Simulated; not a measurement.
**LaTe (Fm-3m): energy and pressure against volume**

The task here is to estimate one member of a computed series from the others.

Program: an electronic-structure code. Level of theory: DFT PBE, scalar-relativistic, plane waves, PAW. These are calculated values, not measurements.

### The structure to begin with

The structure is cubic, space group Fm-3m (No. 225). Conventional cell: a = 6.486 Å, b = 6.486 Å, c = 6.486 Å, α = 90.00°, β = 90.00°, γ = 90.00°. Around La (site symmetry m-3m) lie 6 Te at 3.24 Å. Te (site symmetry m-3m) has 6 La at 3.24 Å as nearest neighbours.

Coordinates:

```cif
data_structure
_symmetry_space_group_name_H-M 'Fm-3m'
_symmetry_Int_Tables_number 225
_cell_length_a 6.4863
_cell_length_b 6.4863
_cell_length_c 6.4863
_cell_angle_alpha 90.000
_cell_angle_beta 90.000
_cell_angle_gamma 90.000
_cell_volume 272.90
loop_
_atom_site_label
_atom_site_type_symbol
_atom_site_symmetry_multiplicity
_atom_site_Wyckoff_symbol
_atom_site_fract_x
_atom_site_fract_y
_atom_site_fract_z
_atom_site_occupancy
La1 La 4 a 0.00000 0.00000 0.00000 1
Te1 Te 4 b 0.50000 0.00000 0.00000 1
```

An earlier run at PBE left this cell at 34.112 Å³/atom and 0.00 GPa (12×12×12 mesh).

The first run:

input.yaml reads:

```yaml
crystal:
  lattice:
    - [0.0, 3.1993296758, 3.1993296758]
    - [3.1993296758, 0.0, 3.1993296758]
    - [3.1993296758, 3.1993296758, 0.0]
  atoms:
    - { symbol: La, position: [0.0, 0.0, 0.0] }
    - { symbol: Te, position: [0.5, 0.5, 0.5] }
basis:
  ecutwfc: 420
  ecutrho_ratio: 4
kpoints:
  mp_grid: { grid: [12, 12, 12] }
hamiltonian:
  xc: pbe
scf:
  occupations: { method: gaussian, width: 0.05 }
output:
  forces: true
  stress: true
  eigenvalues: true
```

Command:

```console
dft run input.yaml --threads 1 --pin off --max-ram 2560MiB --backend cpu --events-out ev --progress --plain --runs-dir out
```

Steps of the session up to this table: Volume × 0.96; Volume × 1.04; Volume × 0.92; Volume × 0.88; Volume × 0.84; Volume × 0.8.

One table of the session follows, with a row left open; its other results are not shown here.

It belongs to the step «The curve». 

| volume (Å³/atom) | energy above the lowest (meV/atom) | pressure (GPa) |
| --- | --- | --- |
| 27.290 | 354.1 | 20.2 |
| 28.654 | 205.6 | 14.2 |
| 30.018 | 106.2 | 9.4 |
| 31.383 | ? | ? |
| 32.747 | 10.0 | 2.5 |
| 34.112 | 0.0 | 0.0 |
| 35.476 | 8.7 | -2.0 |

Q: Estimate the row for volume (Å³/atom) = 31.383 from the others.

Worked estimate for «energy above the lowest (meV/atom)». A straight line through the neighbours (30.018, 106.2) and (32.747, 10.0) gives 106.2 + (10.0 − 106.2) × (31.383 − 30.018) / (32.747 − 30.018) = 58.1; a parabola fitted to 4 rows on both sides gives 43.2.

**Answer.** energy above the lowest (meV/atom): 43.5; pressure (GPa): 5.5. In «energy above the lowest (meV/atom)» the line misses by +14.6 and the parabola by -0.3.

To keep in mind: The k mesh is not the same at all volumes. Other structures may be lower in enthalpy at these pressures.

Cost: 7 of the runs behind this (PBE single point; inputs of 2 atoms) took 3.5 to 5.2 s of wall time each (median 4.2 s), on one thread of Arm Neoverse V2. The hosts were shared with other jobs. The program was a development build.
